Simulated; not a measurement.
# K2Se: a single-point run

Aim: a sound single-point run of K2Se. The structure is shown as the input types it.

Computed with an electronic-structure code (density functional or hybrid calculation with the settings of its input, plane waves (as first typed), unless a step's input says otherwise).

2 further runs of the same task are left out: 2 that didn't finish.

## Step 1: Starting point

The structure is cubic, space group Fm-3m (No. 225). Conventional cell: a = 7.681 Å, b = 7.681 Å, c = 7.681 Å, α = 90.00°, β = 90.00°, γ = 90.00°. K (site symmetry -43m) has 4 Se at 3.33 Å as nearest neighbours. Se (site symmetry m-3m) is surrounded by 8 K at 3.33 Å.

Coordinates:

```
CELL_PARAMETERS angstrom
0.00000 3.84048 3.84048
3.84048 0.00000 3.84048
3.84048 3.84048 0.00000
ATOMIC_POSITIONS crystal
K 0.25000 0.25000 0.25000
K 0.75000 0.75000 0.75000
Se 0.00000 0.00000 0.00000
```

## Step 2: The run

input.yaml

```yaml
crystal:
  lattice:
    - [0.0, 3.8404791798, 3.8404791798]
    - [3.8404791798, 0.0, 3.8404791798]
    - [3.8404791798, 3.8404791798, 0.0]
  atoms:
    - { symbol: K, position: [0.25, 0.25, 0.25] }
    - { symbol: K, position: [0.75, 0.75, 0.75] }
    - { symbol: Se, position: [0.0, 0.0, 0.0] }
kpoints:
  mp_grid: { grid: [4, 4, 4] }
hamiltonian:
  xc: pbe
scf:
  occupations: { method: fixed }
  n_extra_bands: 4
  max_iter: 58
output:
  forces: true
  stress: true
  eigenvalues: true
basis:
  ecutwfc: 40
```

Run with:

```
dft run input.yaml --threads 4 --pin off --max-ram 3686MiB --backend cpu --events-out ev --progress --plain --runs-dir out
```

What happens when this is run?

This run ends as converged, with warnings (band overlap at count, cutoff below recommended, metallic iterate). It gives a pressure of -211 GPa, which is large.

Look at the input: basis.ecutwfc is 40. The cutoff lies far under what these potentials need. The potentials' recommended cutoff is 420 eV.

To check: delete basis.ecutwfc (the default then holds).

Timing: of two timed runs behind this (inputs of 3 atoms), the shorter took 0.32 s of wall time and the longer 0.55 s, on 4 threads (processor not recorded). Among them: PBE single point, 0.55 s. The program was a development build.
